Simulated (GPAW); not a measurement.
Runs of GPAW 26.7.0 on Ti. The structure is hexagonal, space group P6/mmm (No. 191). Conventional cell: a = 4.567 Å, b = 4.567 Å, c = 2.826 Å, α = 90.00°, β = 90.00°, γ = 120.00°. Ti (site symmetry -6m2) is surrounded by 11 Ti at 2.64 to 2.99 Å. Around Ti (site symmetry 6/mmm) lie 14 Ti at 2.83 to 2.99 Å. This isn't the form of Ti at room conditions, which is hcp.

```csv
task,level,potentials or basis,U,cell,eigensolver,optimizer,fmax,max steps,band path,gap on the mesh (eV),pressure (GPa),relaxed volume (Å³/atom)
relaxation of cell and atoms,BLYP+D3(BJ),"PAW data sets generated in the run's folder for this functional, pw",-,relaxed,davidson,BFGS,0.01 eV/Å,40,-,none,0.0,(a)
band structure,BLYP,"PAW data sets generated in the run's folder for this functional, pw",-,as given,davidson,-,-,-,"GMKGALHA,LM,KH",-,2.8,-
band structure,r2SCAN+U,"GPAW PAW data sets (gpaw-data 1.2.1), pw",Ti d U = 3.5 eV,as given,-,-,-,-,"GMKGALHA,LM,KH",-,6.6,-
band structure,LDA,"the program's PAW data sets (release 1.2.1) made for this functional, pw",-,as given,-,-,-,-,"GMKGALHA,LM,KH",-,-8.5,-
band structure,r4SCAN,"GPAW PAW data sets (gpaw-data 1.2.1), pw",-,as given,-,-,-,-,"GMKGALHA,LM,KH",-,-0.6,-
relaxation of cell and atoms,PBEsol+D4,"PAW data sets generated in the run's folder for this functional, pw",-,relaxed,-,BFGS,0.05 eV/Å,40,-,none,0.0,(b)
band structure,LDA,"PAW data sets generated in the run's folder for this functional, pw",-,as given,-,-,-,-,"GMKGALHA,LM,KH",-,-8.5,-
```

Alike in all rows: no spin polarisation; k mesh 5 × 5 × 7; cutoff (eV) 600; smearing fermi-dirac 0.05 eV.

Q: Fill in the values left out.

A: (a) 15.29; (b) 16.26.

Caveats: the real-space grid changes only in steps as the cell moves (some runs); pairwise dispersion overbinds metals, which lowers pressure and volume (some runs); the PAW data sets were made with another functional, which shifts forces and pressure a little (some runs); U without spin polarisation on a metal has little footing (some runs); the U is typed as a test and isn't derived for this compound (some runs).

A k mesh can miss the band edges.

A gap of «none» marks a metal or a gap under the smearing width.

Not every run made on this cell is shown here.

Wall-clock times with 3 atoms in the input: BLYP band structure, 71 s; LDA band structure (2 runs), 86 to 98 s each; PBEsol+D4 cell relaxation, 97 s; BLYP+D3(BJ) cell relaxation, 1.7 min; r2SCAN+U band structure, 4.2 min; r4SCAN band structure, 5.1 min. They ran on one thread of Arm Neoverse V1. Each time covers all that its run computed. The hosts were shared, so the times are rough.
